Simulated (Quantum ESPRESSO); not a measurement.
## SnAs under changes of volume

One of the cells (22.918 Å³/atom); the others are scaled copies at fixed shape and fractional positions:

```
Sn As
1.0
     0.00000    2.84050    2.84050
     2.84050    0.00000    2.84050
     2.84050    2.84050    0.00000
Sn As
1 1
Direct
  0.00000 0.00000 0.00000
  0.50000 0.50000 0.50000
```

```yaml
Program: Quantum ESPRESSO 7.5
Functional: PBEsol
Potentials_or_basis: PseudoDojo 0.4.1 SR PBEsol standard
Cutoff: 1143 eV
Density_cutoff: 4572 eV
k_mesh: 8 × 8 × 8
Occupations: fermi-dirac, width 0.05 eV
Spin: no spin polarisation
```

```tsv
volume (Å³/atom)	energy over the lowest point (meV/atom)	pressure (GPa)
21.543	37.29	7.1
22.002	20.14	5.0
22.460	8.67	3.1
22.918	2.15	1.5
23.377	0.00	0.0
23.835	?	?
24.294	7.29	-2.5
```

**Question.** What does the run at 23.835 Å³/atom give?

**Answer.** Energy over the lowest point 1.83 meV/atom; pressure -1.3 GPa.

Worked out: A Birch-Murnaghan fit of order 3 (a polynomial in V^(-2/3)) to the other rows has its minimum at 23.38 Å³/atom with B0 = V·E''(V) = 70 GPa and B' = 4.8. It gives 1.88 meV/atom at 23.835 Å³/atom, against the run's 1.83, and -dE/dV = -1.3 GPa, against -1.3.

Energies are extrapolated to zero smearing.

Timing: 7 timed runs behind this (PBEsol single point; inputs of 2 atoms) took 38 to 42 s of wall time each (median 41 s), on one thread of Arm Neoverse V1. Launch command: `OMP_NUM_THREADS=1 pw.x -in pw.in > pw.out`. The hosts were shared with other jobs.
